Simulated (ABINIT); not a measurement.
Runs of ABINIT 10.8.3 (patched build) on AlAs. It takes space group F-43m (No. 216, cubic). The conventional cell has a = 5.661 Å, b = 5.661 Å, c = 5.661 Å, α = 90.00°, β = 90.00°, γ = 90.00°. As (site symmetry -43m) has 4 Al at 2.45 Å as nearest neighbours. Al (site symmetry -43m) has 4 As at 2.45 Å as nearest neighbours. 

```csv
level,potentials or basis,smearing,share of exact exchange,dielectric constant that sets the share,gap on the mesh (eV)
HSE06,SG15 NC PBE v1.2,fermi-dirac 0.05 eV,0.15,-,1.88
HSE06,SG15 NC PBE v1.2,fermi-dirac 0.05 eV,0.25,-,(b)
HSE06,SG15 NC PBE v1.2,fermi-dirac 0.05 eV,0.35,-,2.45
HSE06,SG15 NC PBE v1.2,fermi-dirac 0.05 eV,0.05,-,(a)
PBE-EpsX,SPMS NC PBE v1.0,fixed,-,9.62163,2.11
HSE06,SG15 NC PBE v1.2,fermi-dirac 0.05 eV,0.5,-,2.89
```

Alike in all rows: task single point; no spin polarisation; cell as given; k mesh 6 × 6 × 6; cutoff (eV) 816.

Question: Fill in the values left out.

Answer: (a) 1.60; (b) 2.16.

Caveats: exact exchange is summed on a coarse mesh, which widens gaps by tenths of an eV; Libxc's HSE differs a little from that of other programs (some runs).

A k mesh can miss the band edges, and the runs leave out spin-orbit coupling on As.

The runs don't all hold the same shells in valence.

Runs at the PBE level aren't shown here.

Wall times with 2 atoms in the input: PBE-EpsX single point, 8.5 min on 4 MPI ranks of Arm Neoverse V2; HSE06 single point (5 runs), 5.7 to 11 min each on 4 MPI ranks of Arm Neoverse V1. Launch command: `mpirun --bind-to none -np 4 abinit run.abi > log 2>&1`. Each time covers all that its run computed. The hosts were shared with other jobs, which can slow a run.
